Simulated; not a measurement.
## TlI: how the free axis answers a strain

TlI, Pm-3m, a = 4.064 Å. The structure is a COD entry; whether it is the stable form wasn't checked. The program: LDA, PAW, 420 eV, Γ-centred 8×8×8 mesh on 2 atoms, Gaussian smearing 0.02 eV; no spin polarisation. Series: uniaxial strain along a, with b, c and atoms relaxed; x is the strain in per cent. y is the change of c in per cent of 4.064 Å.

```
x (%) y (%)
 -6.0      ?
 -4.0   1.17
 -2.0   0.57
  0.0   0.00
  2.0  -0.61
  4.0  -1.18
  6.0  -1.72
```

Problem. Fit y = c1 x + c2 x² to the other rows, say what c1 measures, and predict the missing y.

Solution. Least squares on the rows shown. y = −0.2917 x + 0.0004190 x². So −c1 = 0.292 is Poisson's ratio for this pair of axes. At x = -6.0 the fit asked for gives 1.77 %. The run gave 1.76 %, so the fit is 0.01 % too high, within the rms miss on the fitted rows (0.02 %).

Spin–orbit coupling is left out, which can shift energies with elements as heavy as these.

Timing: 14 of the runs behind this (inputs of 2 atoms) needed 3.2 to 24 s of wall time each (median 12 s), on one thread of Arm Neoverse V1. The hosts were shared, so the times are rough. The program was a development build.
